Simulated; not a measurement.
## ThAs: levels along high-symmetry lines

```yaml
crystal:
  lattice:
    - [0.00000, 2.98600, 2.98600]
    - [2.98600, 0.00000, 2.98600]
    - [2.98600, 2.98600, 0.00000]
  atoms:
    - { symbol: Th, position: [0.00000, 0.00000, 0.00000] }
    - { symbol: As, position: [0.50000, 0.50000, 0.50000] }
```

Atom numbers follow the list: Th1, As2.

Conventional cell: a = 5.972 Å, b = 5.972 Å, c = 5.972 Å, α = 90.00°, β = 90.00°, γ = 90.00°. Th (atom 1) has 6 As at 2.99 Å as nearest neighbours. As (atom 2) has 6 Th at 2.99 Å as nearest neighbours.

The cell is COD entry 9008741, as deposited and not checked against the literature; nothing was relaxed.

Spin–orbit coupling is left out, though it moves levels of the heavy atoms by tenths of an eV or more.

Computed with DFT, PBE, all-electron LAPW, scalar-relativistic.

Numerical set-up: a Γ-centred 11×11×11 k mesh, Fermi–Dirac smearing of 0.08 eV, basis error target 1 meV/atom, no spin polarisation.

Points in fractions of the reciprocal vectors of this cell: Γ (0, 0, 0), X (0.5, 0, 0.5), U (0.625, 0.25, 0.625), K (0.375, 0.375, 0.75), L (0.5, 0.5, 0.5), W (0.5, 0.25, 0.75). The path joins them by straight lines in the order Γ–X–U–K–Γ–L–W–X; legs that retrace an earlier one aren't tabulated. Energies are in eV from the Fermi level.

(1) Is there a gap?

(2) List the levels between -14 and 1 eV at the symmetry points.

Results:

(1) none: with an odd electron count and no spin polarisation the bands can't all be full, a metal in this set-up (spin order or a larger cell could open a gap).

(2) 
Γ: -11.63, -1.57 (×3), 0.16 (×3)
X: -11.10, -2.06, -1.93, -1.56 (×2)
U: -10.60, -3.37, -2.46, -2.28, -0.44
K: -10.60, -3.37, -2.46, -2.28, -0.44
L: -9.63, -5.19, -3.37 (×2), 0.92
W: -10.56, -3.54, -2.37 (×2), 0.57 (×2)

Run time: the run behind this (2 atoms in its input) needed 18 s of wall time on one thread (processor not recorded). The program was a development build.
